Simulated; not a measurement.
# CuCl: what changed settings do, part 2 of 2

Aim: change settings of a sound input for CuCl at random, sound and unsound, see how each run ends, and step back from each failure until it runs.

DFT PBE, scalar-relativistic, plane waves, PAW for the reference; the trials change it, as their inputs show. Earlier steps stand in the parts before.

These settings were drawn at random to show what each does; none of the numbers is a converged property of the crystal.

The input of step 2, to which the differences refer:

```yaml
crystal:
  lattice:
    - [0.0, 2.555898, 2.555898]
    - [2.555898, 0.0, 2.555898]
    - [2.555898, 2.555898, 0.0]
  atoms:
    - { symbol: Cu, position: [0.0, 0.0, 0.0], spin: 1.0 }
    - { symbol: Cl, position: [0.5, 0.5, 0.5] }
basis:
  ecutwfc: 420
kpoints:
  mp_grid: { grid: [6, 6, 6] }
hamiltonian:
  xc: pbe
scf:
  occupations: { method: gaussian, width: 0.1 }
  lower_state_search: "off"
output:
  forces: true
  stress: true
  eigenvalues: true
  populations: true
magnetization:
  spin_polarized: true
```

### Step 8. Trial 4

input.yaml reads:

```yaml
crystal:
  lattice:
    - [0.0, 2.555898, 2.555898]
    - [2.555898, 0.0, 2.555898]
    - [2.555898, 2.555898, 0.0]
  atoms:
    - { symbol: Cu, position: [0.0, 0.0, 0.0] }
    - { symbol: Cl, position: [0.5, 0.5, 0.5] }
basis:
  ecutwfc: 420
kpoints:
  mp_grid: { kspacing: 1.2 }
hamiltonian:
  xc: pbe
scf:
  occupations: { method: gaussian, width: 0.1 }
  mixing:
    algorithm: anderson
    preconditioner: none
    globalisation: backtrack
  initial_density: { chi_scale: 0, normalization: atom }
  max_iter: 300
output:
  forces: true
  stress: true
  eigenvalues: true
accuracy: low
```

The run is started by

```sh
$ dft run input.yaml --threads 1 --pin off --max-ram 1331MiB --backend cpu --events-out ev --progress --plain --runs-dir out
```

The log of the run, cut to the lines that bear on the results:

```text
Warning: RAYON_NUM_THREADS=1 ignored (pool sized by the plan → 1); use --threads N
[...]
Pseudopotentials: kind: paw
Pseudopotential: Cu, paw, valence charge 19, recommended cutoff 420 eV (normal), Cu.paw
Pseudopotential: Cl, paw, valence charge 7, recommended cutoff 420 eV (normal), Cl.paw
Functional definition: PBE
[...]
Crystal: 2 atoms, lattice volume = 33.393 Å³
Basis set: ecut = 420 eV, 645 PW (Γ), exchange–correlation on 50×50×50 points (8 copies of the dense FFT grid, shifted against one another)
Bands: 17, of which v1, the nominal top of the filled ones, is band 13 counted from 1 (12 counted from 0)
Symmetry: 48 space group operations
Space group: Fm-3m (ITA 225), of the structure as read, at distance tolerance 3.2e-5 Å
k-points: 3 of 8
[...]
SCF iter   1: F=—  HF=-7704.398633 eV  |F-HF|=—  |Δ(HF+E_count)|=         —  Δρ=6.56e-2  dr2=1.72e0  ethr=3.10e-3  ⟨swp⟩=4.3  Hψ=232  notcnv=0
[...]
SCF converged after 10 iterations
Stability not checked: this state was not tested for a lower state beside it, because the mixer in use, unlike msr1, does not test its closes by its own steps (another_mixer; see scf.mixing.algorithm and scf.lower_state_search)
Free energy (F): -7704.008276 eV
[...]
E sigma→0 (E₀):  -7704.005207 eV
Entropy (-TS):   -0.006138 eV (-3.069 meV/atom)
Fermi energy:    10.048291 eV
[...]
--- Forces (eV/Å), atoms counted from 1 ---
  atom   1  Cu    -0.00000000     0.00000000    -0.00000000
  atom   2  Cl    -0.00000000    -0.00000000    -0.00000000
[...]
--- Stress (GPa, compression-positive) ---
       10.222918      -0.000000       0.000000
       -0.000000      10.222918      -0.000000
       -0.000000      -0.000000      10.222918
  P = ⅓ Tr σ = 10.2229 GPa (102.229 kbar)
--- Band table (eV) ---
  k-point 0: bands = ["-101.1339", "-58.5839", "-58.5839", "-58.5839", "-7.1820", "6.4634", "6.4634", "6.4634", "8.1611", "8.1611", "8.1611", "8.2102", "8.2102", "10.1495", "19.1354", "19.1354", "19.1354"]
[...]
```

It took 1.6 s on 1 thread of an x86-64 CPU, shared host; peak memory 0.26 GiB.

The run converges in 10 SCF iterations on 3 irreducible k-points: energy 533 meV per atom above the reference, pressure 10.22 GPa, gap between the k-points 0.27 eV.

### Step 9. Trial 5

input.yaml reads:

```yaml
crystal:
  lattice:
    - [0.0, 2.555898, 2.555898]
    - [2.555898, 0.0, 2.555898]
    - [2.555898, 2.555898, 0.0]
  atoms:
    - { symbol: Cu, position: [0.0, 0.0, 0.0] }
    - { symbol: Cl, position: [0.5, 0.5, 0.5] }
basis:
  ecutwfc: 420
kpoints:
  mp_grid: { grid: [6, 6, 6] }
hamiltonian:
  xc: pbe
scf:
  occupations: { method: tetrahedron }
  mixing: { beta: 0.13, preconditioner: none }
  max_iter: 66
output:
  forces: true
  stress: true
  eigenvalues: true
```

The run is started by

```sh
$ dft run input.yaml --threads 1 --pin off --max-ram 1331MiB --backend cpu --events-out ev --progress --plain --runs-dir out
```

The log of the run, cut to the lines that bear on the results:

```text
Warning: output.forces, output.stress, relax.cell or npt_langevin: where a Kohn–Sham band that disperses or a degenerate level is filled in part under the method tetrahedron, the forces or the stress that this run publishes need not agree with its energy (scf.occupations.method in the [...]
Warning: RAYON_NUM_THREADS=1 ignored (pool sized by the plan → 1); use --threads N
[...]
Pseudopotentials: kind: paw
Pseudopotential: Cu, paw, valence charge 19, recommended cutoff 420 eV (normal), Cu.paw
Pseudopotential: Cl, paw, valence charge 7, recommended cutoff 420 eV (normal), Cl.paw
Functional definition: PBE
[...]
Crystal: 2 atoms, lattice volume = 33.393 Å³
Basis set: ecut = 420 eV, 645 PW (Γ), exchange–correlation on 50×50×50 points (8 copies of the dense FFT grid, shifted against one another)
Bands: 17, of which v1, the nominal top of the filled ones, is band 13 counted from 1 (12 counted from 0)
Symmetry: 48 space group operations
Space group: Fm-3m (ITA 225), of the structure as read, at distance tolerance 3.2e-5 Å
k-points: 16 of 216
[...]
SCF iter   6: F=-7705.070912 eV  HF=-7705.070912 eV  |F-HF|=9.70e-9  |Δ(HF+E_count)|=  8.45e-10  Δρ=6.41e-6  dr2=9.69e-9  ethr=3.85e-10  ⟨swp⟩=3.8  Hψ=782  notcnv=0
[...]
SCF converged after 6 iterations
Stability not checked: this state was not tested for a lower state beside it, because cold or Methfessel-Paxton smearing, or corrected tetrahedra, fill the levels in a way that the test cannot read (fill_not_monotonic; see scf.lower_state_search)
Free energy (F): -7705.070912 eV
[...]
E sigma→0 (E₀):  -7705.070912 eV
Fermi energy:    9.707606 eV
[...]
--- Forces (eV/Å), atoms counted from 1 ---
  atom   1  Cu    -0.00000000    -0.00000000    -0.00000000
  atom   2  Cl     0.00000000    -0.00000000    -0.00000000
[...]
--- Stress (GPa, compression-positive) ---
        0.969953       0.000000       0.000000
        0.000000       0.969953       0.000000
       -0.000000      -0.000000       0.969953
  P = ⅓ Tr σ = 0.9700 GPa (9.700 kbar)
--- Band table (eV; the first three rows and the last of 16) ---
  k-point 0: bands = ["-101.2668", "-58.7041", "-58.7041", "-58.7041", "-7.5397", "6.1166", "6.1166", "6.1166", "8.0905", "8.0905", "8.0905", "8.1227", "8.1227", "10.0162", "18.9859", "18.9859", "18.9859"]
[...]
```

Wall time 2 s (1 thread of an x86-64 CPU, shared host); peak memory 0.29 GiB.

The run converges in 6 SCF iterations on 16 irreducible k-points: energy 0.03 meV per atom below the reference, pressure 0.97 GPa, gap between the k-points 0.31 eV. It warns that forces and stress under tetrahedra may miss the energy's slope.

### Step 10. Trial 6

input.yaml reads:

```yaml
crystal:
  lattice:
    - [0.0, 2.555898, 2.555898]
    - [2.555898, 0.0, 2.555898]
    - [2.555898, 2.555898, 0.0]
  atoms:
    - { symbol: Cu, position: [0.0, 0.0, 0.0] }
    - { symbol: Cl, position: [0.5, 0.5, 0.5] }
basis:
  ecutwfc: 420
  precision: mixed
kpoints:
  mp_grid: { grid: [2, 2, 2] }
hamiltonian:
  xc: pbe
  dispersion: none
scf:
  occupations: { method: gaussian, width: 0.1 }
  n_extra_bands: 2
  max_iter: 94
output:
  forces: true
  stress: true
  eigenvalues: true
magnetization:
  spin_polarized: true
  initial_magnetization: 2.0
```

The run is started by

```sh
$ dft run input.yaml --threads 1 --pin off --max-ram 1331MiB --backend cpu --events-out ev --progress --plain --runs-dir out
```

The log of the run:

```text
Error: YAML parse error: error: line 11 column 14: unknown variant `mixed`, expected one of auto, f64
  --> <input>:11:14
   |
 9 | basis:
10 |   ecutwfc: 420
11 |   precision: mixed
   |              ^ unknown variant `mixed`, expected one of auto, f64
12 | kpoints:
13 |   mp_grid: { grid: [2, 2, 2] }
   |
```

Run time: 0.04 s. Hardware: 1 thread, shared host; peak memory 0.05 GiB.

The program refuses the input.

### Step 11. Trial 6, with the grid and accuracy keys set back

Changes to input.yaml since step 10:

```diff
@@ -10,3 +10,2 @@
   ecutwfc: 420
-  precision: mixed
 kpoints:
```

The run is started by

```sh
$ dft run input.yaml --threads 1 --pin off --max-ram 1331MiB --backend cpu --events-out ev --progress --plain --runs-dir out
```

The log of the run, cut to the lines that bear on the results:

```text
Warning: the band count 15 (scf.n_extra_bands) hosts the net moment |M| = 2.0000 μB (N_el = 26) but caps the reachable moment at 2·n_bands − N_el = 4.0000 μB, below the 18 bands that the automatic rule leaves for it — a moment growing past the seed, or the majority channel's smearing [...]
Warning: RAYON_NUM_THREADS=1 ignored (pool sized by the plan → 1); use --threads N
scf.n_extra_bands = 2 over 13 filled bands (N_el = 26.0): the run solves 15 bands
[...]
Pseudopotentials: kind: paw
Pseudopotential: Cu, paw, valence charge 19, recommended cutoff 420 eV (normal), Cu.paw
Pseudopotential: Cl, paw, valence charge 7, recommended cutoff 420 eV (normal), Cl.paw
Functional definition: PBE
[...]
Crystal: 2 atoms, lattice volume = 33.393 Å³
Basis set: ecut = 420 eV, 645 PW (Γ), exchange–correlation on 50×50×50 points (8 copies of the dense FFT grid, shifted against one another)
Bands: 15, of which v1, the nominal top of the filled ones, is band 13 counted from 1 (12 counted from 0)
Symmetry: 48 space group operations
Space group: Fm-3m (ITA 225), of the structure as read, at distance tolerance 3.2e-5 Å
[...]
WARN: the starting moments were not kept: the SCF closed with an absolute magnetisation of 9.6e-7 μB, where they sum to 2 μB in size (2 sites). That is at most 0.1 of that sum. Measured as dr2_m measures the in/out step, that magnetisation stands 8.8e-13 eV from none, at or under the [...]
SCF converged after 21 iterations
Magnetization: -0.0000 μB (13.0000 up, 13.0000 down)
Absolute magnetization: 0.0000 μB (∫|ρ↑−ρ↓|, with the PAW one-centre terms)
Spin contamination: 0.0000 ħ² per cell (⟨S²⟩ above its minimum at these occupations)
Per-site moments (μB) at R_I (Å): [(-3.7923544912423015e-7, 1.054307925), (-1.643525150967989e-7, 1.054307925)]
Free energy (F): -7704.008276 eV
[...]
E sigma→0 (E₀):  -7704.005209 eV
Entropy (-TS):   -0.006134 eV (-3.067 meV/atom)
Fermi energy:    10.048251 eV
[...]
--- Forces (eV/Å), atoms counted from 1 ---
  atom   1  Cu     0.00000000    -0.00000000     0.00000000
  atom   2  Cl     0.00000000     0.00000000    -0.00000000
[...]
--- Stress (GPa, compression-positive) ---
       10.222730      -0.000000       0.000000
        0.000000      10.222730      -0.000000
       -0.000000       0.000000      10.222730
  P = ⅓ Tr σ = 10.2227 GPa (102.227 kbar)
--- Band table (eV; the first three rows and the last of 6) ---
  k-point 0 ↑: bands = ["-101.1340", "-58.5840", "-58.5840", "-58.5840", "-7.1820", "6.4634", "6.4634", "6.4634", "8.1611", "8.1611", "8.1611", "8.2101", "8.2101", "10.1495", "19.1354"]
[...]
```

Wall time 2.5 s (1 thread of an x86-64 CPU, shared host); peak memory 0.28 GiB.

The run converges in 21 SCF iterations on 3 irreducible k-points: pressure 10.22 GPa, gap between the k-points 0.27 eV, cell moment 0.00 μB. It warns that the starting moments were lost.

### Step 12. The trials side by side

This closing draws on all 2 parts.

```
trial                                                                                              keys drawn  first outcome                    set back  last run, energy against the reference (per atom)  its CPU time
    1                                                                     the dispersion correction, the task        refused                    the task                                                n/a           2 s
    2                   the wavefunction cutoff, the k-points, the mixing, the occupations, the spin settings      converged                        none                                            5.08 eV        0.95 s
    3                                                                 the wavefunction cutoff, the potentials        refused              the potentials                                          -2.16 meV         2.3 s
    4                                    the SCF limits, the k-points, the mixing, the grid and accuracy keys      converged                        none                                            533 meV         1.4 s
    5                                                                             the mixing, the occupations      converged                        none                                          -0.03 meV         1.9 s
    6  the band count, the dispersion correction, the k-points, the spin settings, the grid and accuracy keys        refused  the grid and accuracy keys                                                n/a         2.4 s
```

Of the 6 drawn inputs in this table 3 converged at once. These settings were drawn at random to show what each does; none of the numbers is a converged property of the crystal.
